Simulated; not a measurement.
A In7Ga4As12 cell: a crystal with In atoms taken out, relaxed.

```yaml
crystal:
  lattice:
    - [8.28501, 0.00532, -0.00172]
    - [-0.00532, -8.28652, -0.00315]
    - [-2.06887, 2.06787, -9.07259]
  atoms:
    - { symbol: In, position: [0.33772, 0.33629, 0.34463] }
    - { symbol: In, position: [0.82678, 0.82741, 0.31196] }
    - { symbol: In, position: [0.33140, 0.83226, 0.32784] }
    - { symbol: In, position: [0.66907, 0.18271, 0.66515] }
    - { symbol: In, position: [0.16332, 0.18106, 0.66417] }
    - { symbol: In, position: [0.66902, 0.65203, 0.66712] }
    - { symbol: In, position: [0.16600, 0.65496, 0.67524] }
    - { symbol: Ga, position: [0.51180, 0.49800, 0.00954] }
    - { symbol: Ga, position: [0.99198, 0.49769, 0.01064] }
    - { symbol: Ga, position: [0.51050, 0.00475, 0.00319] }
    - { symbol: Ga, position: [0.99115, 0.00612, 0.00928] }
    - { symbol: As, position: [0.07604, 0.37334, 0.47512] }
    - { symbol: As, position: [0.66586, 0.36969, 0.47086] }
    - { symbol: As, position: [0.12002, 0.87358, 0.50317] }
    - { symbol: As, position: [0.62973, 0.87601, 0.50235] }
    - { symbol: As, position: [0.96324, 0.21257, 0.85049] }
    - { symbol: As, position: [0.46058, 0.21495, 0.84469] }
    - { symbol: As, position: [0.96003, 0.71396, 0.85895] }
    - { symbol: As, position: [0.46722, 0.70940, 0.85313] }
    - { symbol: As, position: [0.79064, 0.07947, 0.17194] }
    - { symbol: As, position: [0.28823, 0.04313, 0.15037] }
    - { symbol: As, position: [0.79248, 0.50497, 0.17510] }
    - { symbol: As, position: [0.28790, 0.53309, 0.15235] }
```

All numbers below come from DFT PBE, scalar-relativistic, plane waves, PAW.

Cutoff 420 eV; k points 4×4×4 on the computed 23-atom cell (Γ-centred); Gaussian smearing, width 0.10 eV; no spin polarisation.

Q: Describe its local order.

A: Counting as bonded all pairs within 1.2 times the summed covalent radii:

| atom → neighbour | mean count | mean length (Å) | spread (Å) |
| --- | --- | --- | --- |
| As → Ga | 1.33 | 2.51 | 0.01 |
| As → In | 2.33 | 2.67 | 0.02 |
| Ga → As | 4.00 | 2.51 | 0.01 |
| In → As | 4.00 | 2.67 | 0.02 |

Angles between all pairs of such bonds at an atom (mean ± spread): 108 ± 5° at As, 109 ± 4° at Ga, 109 ± 7° at In.

Q: Does it have a gap?

A: It has no gap on the mesh. Levels at Γ next to the Fermi level (eV from it): -0.59, -0.52, -0.38, -0.16, -0.04, -0.02, 0.35, 0.51, 0.57, 0.58, 1.34, 1.43. It lies 0.15 eV/atom below the elements' standard states (static lattices, no corrections for gases).

Cost: 2 runs of about 12 core-minutes in all (earlier runs that led there not counted), on Intel Xeon 6975P-C (Granite Rapids) (shared hosts).